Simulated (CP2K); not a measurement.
Runs of CP2K 2026.2 on C. It takes space group Fd-3m (No. 227, cubic). The conventional cell has a = 3.567 Å, b = 3.567 Å, c = 3.567 Å, α = 90.00°, β = 90.00°, γ = 90.00°. Around C (site symmetry -43m) lie 4 C at 1.54 Å. This isn't the form of C at room conditions, which is graphite.

```csv
task,level,potentials or basis,cell,k mesh,NGRIDS,EXTRAPOLATION,basis sets,potentials,optimiser,gap on the mesh (eV),pressure (GPa)
relaxation of cell and atoms,PBEsol,POTENTIAL_UZH C GTH-PBE-q4; DZVP-MOLOPT-PBE-GTH basis,relaxed to 5 GPa,10 × 10 × 10,5,USE_PREV_P,C DZVP-MOLOPT-PBE-GTH-q4,C GTH-PBE-q4 of POTENTIAL_UZH,BFGS,(a),5.0
band structure,BLYP,GTH_POTENTIALS C GTH-BLYP-q4; TZVP-MOLOPT-PBE-GTH basis,as given,13 × 13 × 13,4,-,C TZVP-MOLOPT-PBE-GTH-q4,C GTH-BLYP-q4 of GTH_POTENTIALS,-,4.81,13.2
relaxation of cell and atoms,PBEsol,POTENTIAL_UZH C GTH-PBE-q4; DZVP-MOLOPT-PBE-GTH basis,relaxed,10 × 10 × 10,5,USE_PREV_P,C DZVP-MOLOPT-PBE-GTH-q4,C GTH-PBE-q4 of POTENTIAL_UZH,BFGS,4.43,0.0
relaxation of cell and atoms,PBEsol,POTENTIAL_UZH C GTH-PBE-q4; DZVP-MOLOPT-PBE-GTH basis,relaxed to 10 GPa,10 × 10 × 10,5,USE_PREV_P,C DZVP-MOLOPT-PBE-GTH-q4,C GTH-PBE-q4 of POTENTIAL_UZH,BFGS,(b),10.0
relaxation of cell and atoms,PBEsol,POTENTIAL_UZH C GTH-PBE-q4; DZVP-MOLOPT-PBE-GTH basis,relaxed to 30 GPa,10 × 10 × 10,5,USE_PREV_P,C DZVP-MOLOPT-PBE-GTH-q4,C GTH-PBE-q4 of POTENTIAL_UZH,BFGS,4.54,29.9
```

Alike in all rows: no spin polarisation; smearing fermi-dirac 0.05 eV.

Q: Estimate the missing entries.

A: (a) 4.46; (b) 4.48.

Caveats: the potentials were made for another functional, which shifts forces and pressure; the basis of atomic orbitals isn't converged, which shifts pressures, moduli and gaps; the run breaks the cell's symmetry a little (some runs).

A k mesh can miss the band edges.

Wall time of the runs with 2 atoms in the input: BLYP band structure, 1.8 min; PBEsol cell relaxation (4 runs), 2.3 to 3 min each. They ran on one thread of Arm Neoverse V2. Launch command of the longest: `OMP_NUM_THREADS=1 cp2k.psmp -i c_vcrelax.inp -o c_vcrelax.out`. This isn't a like-for-like benchmark. The hosts were shared, so the times are rough.
